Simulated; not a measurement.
BaGaSnH, DFT, LDA, all-electron PAW with datasets made for the crystal, scalar-relativistic, run on 1 thread of Arm Neoverse V1 on a shared host.

The geometry is COD entry 4124025, unchecked; take it as a test cell. The listed cell was then made from it by scaling, straining or moving an atom.

Command: `dft run input.yaml --threads 1 --pin off --max-ram 4096MiB --backend cpu --events-out ev --progress --plain --runs-dir out`

```yaml
crystal:
  lattice:
    - [4.6832284245, 0.0, 0.0]
    - [-2.3416142123, 4.0557947873, 0.0]
    - [0.0, 0.0, 5.4257]
  atoms:
    - { symbol: Ba, position: [0.3333333333, 0.6666666667, 0.0] }
    - { symbol: Ga, position: [0.0, 0.0, 0.5877] }
    - { symbol: Sn, position: [0.6666666667, 0.3333333333, 0.4594] }
    - { symbol: H, position: [0.0, 0.0, 0.9092] }
kpoints:
  mp_grid: { grid: [6, 6, 5] }
scf:
  occupations: { method: fermi_dirac, width: 0.02 }
hamiltonian:
  xc: lda
  pseudopotentials: { kind: all_electron, datasets: crystal }
output:
  forces: true
  stress: true
  eigenvalues: true
  efg: { contact_densities: true }
```

(1) How large is the problem that the program sets up?

(2) Estimate the wall time and the peak memory.

(3) And the same cell and mesh by PAW with the default files, asked for forces, stress, eigenvalues, efg, write_density, write_potential, elf, on the same hardware?

## Answers

(1) 27 irreducible k-points, 1595 plane waves at Γ, 23 bands.

(2) 38 s of wall time for 9 SCF iterations, with a peak of 0.84 GiB. Times on shared machines scatter by tens of per cent.

(3) 15 s, peak memory 0.45 GiB.
